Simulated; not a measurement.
Input, command and steps of a relaxation.

```yaml
crystal:
  lattice:
    - [4.0792502806, 0.0, 0.0]
    - [-2.0396251403, 3.4461477446, 0.0]
    - [0.0, 0.0, 4.9829466742]
  atoms:
    - { symbol: Co, position: [0.6641548027, 0.3294458817, 0.25] }
    - { symbol: Co, position: [0.0, 0.0, 0.5] }
    - { symbol: Co, position: [0.0, 0.0, 0.0] }
    - { symbol: Co, position: [0.3358451973, 0.6705541183, 0.75] }
    - { symbol: Ge, position: [0.3289355128, 0.6598370732, 0.25] }
    - { symbol: Ge, position: [0.6710644872, 0.3401629268, 0.75] }
basis:
  ecutwfc: 420
kpoints:
  mp_grid: { grid: [12, 12, 8] }
hamiltonian:
  xc: pbe
scf:
  occupations: { method: gaussian, width: 0.1 }
output:
  forces: true
  stress: true
  eigenvalues: true
relax:
  adjacent_minimum: "off"
  f_tol: 0.008
  max_steps: 40
  cell: { stress_tol: 0.015, fix: [a, angles] }
```

```bash
dft run input.yaml --threads 1 --pin off --max-ram 2560MiB --backend cpu --events-out ev --progress --plain --runs-dir out
```

All numbers below come from DFT PBE, scalar-relativistic, plane waves, PAW.

Of 6 frames 5 are shown, positions in Å and forces in eV/Å; the SCF threshold varies from step to step. Steps run on the plane waves of an earlier cell, with a Pulay correction in the pressure. The basis is chosen afresh for the last frame, the zero of the energies, and at times for earlier ones too; energy and pressure step there, also at an unchanged geometry.

```xyz
6
Lattice="4.0793 0.0000 0.0000 -2.0396 3.4461 0.0000 0.0000 0.0000 4.9829" Properties=species:S:1:pos:R:3:forces:R:3 pbc="T T T" step=1 free_energy_over_end_meV_per_atom=0.87 pressure_GPa=-2.09
Co    2.0373    1.1353    1.2457   -0.0076    0.0148    0.0000
Co    0.0000    0.0000    2.4915    0.0000    0.0000    0.0000
Co    0.0000    0.0000    0.0000    0.0000    0.0000    0.0000
Co    0.0023    2.3108    3.7372    0.0076   -0.0148    0.0000
Ge   -0.0040    2.2739    1.2457    0.0245   -0.0832    0.0000
Ge    2.0436    1.1723    3.7372   -0.0245    0.0832    0.0000
6
Lattice="4.0792 0.0036 0.0000 -2.0366 3.4341 0.0000 0.0000 0.0000 4.9884" Properties=species:S:1:pos:R:3:forces:R:3 pbc="T T T" step=2 free_energy_over_end_meV_per_atom=0.37 pressure_GPa=-1.66
Co    2.0392    1.1327    1.2471   -0.0070   -0.0028    0.0000
Co    0.0000    0.0000    2.4942    0.0000    0.0000    0.0000
Co    0.0000    0.0000    0.0000    0.0000    0.0000    0.0000
Co    0.0035    2.3050    3.7413    0.0070    0.0028    0.0000
Ge   -0.0013    2.2626    1.2471    0.0061   -0.0647    0.0000
Ge    2.0440    1.1751    3.7413   -0.0061    0.0647    0.0000
6
Lattice="4.0792 0.0091 0.0000 -2.0320 3.4159 0.0000 0.0000 0.0000 4.9986" Properties=species:S:1:pos:R:3:forces:R:3 pbc="T T T" step=3 free_energy_over_end_meV_per_atom=0.00 pressure_GPa=-1.04
Co    2.0406    1.1245    1.2497   -0.0168   -0.0385    0.0000
Co    0.0000    0.0000    2.4993    0.0000    0.0000    0.0000
Co    0.0000    0.0000    0.0000    0.0000    0.0000    0.0000
Co    0.0067    2.3004    3.7490    0.0168    0.0385    0.0000
Ge   -0.0004    2.2390    1.2497    0.0000    0.0142    0.0000
Ge    2.0476    1.1860    3.7490    0.0000   -0.0142    0.0000
6
Lattice="4.0792 0.0092 0.0000 -2.0319 3.4155 0.0000 0.0000 0.0000 4.9977" Properties=species:S:1:pos:R:3:forces:R:3 pbc="T T T" step=4 free_energy_over_end_meV_per_atom=-0.04 pressure_GPa=-0.98
Co    2.0375    1.1197    1.2494    0.0005   -0.0003    0.0000
Co    0.0000    0.0000    2.4988    0.0000    0.0000    0.0000
Co    0.0000    0.0000    0.0000    0.0000    0.0000    0.0000
Co    0.0099    2.3050    3.7483   -0.0005    0.0003    0.0000
Ge   -0.0027    2.2365    1.2494   -0.0016   -0.0008    0.0000
Ge    2.0501    1.1882    3.7483    0.0016    0.0008    0.0000
6
Lattice="4.0792 0.0091 0.0000 -2.0319 3.4156 0.0000 0.0000 0.0000 4.9977" Properties=species:S:1:pos:R:3:forces:R:3 pbc="T T T" step=6 free_energy_over_end_meV_per_atom=0.00 pressure_GPa=-0.99
Co    2.0374    1.1196    1.2494    0.0000    0.0000    0.0000
Co    0.0000    0.0000    2.4989    0.0000    0.0000    0.0000
Co    0.0000    0.0000    0.0000    0.0000    0.0000    0.0000
Co    0.0100    2.3052    3.7483    0.0000    0.0000    0.0000
Ge   -0.0029    2.2363    1.2494    0.0000    0.0000    0.0000
Ge    2.0503    1.1884    3.7483    0.0000    0.0000    0.0000
```

It took 4 min on 1 thread of Intel(R) Xeon(R) 6975P-C (Granite Rapids), with other jobs on the host, peak memory 1.3 GiB.

Spin polarisation was left out, and a magnetic state may lie lower.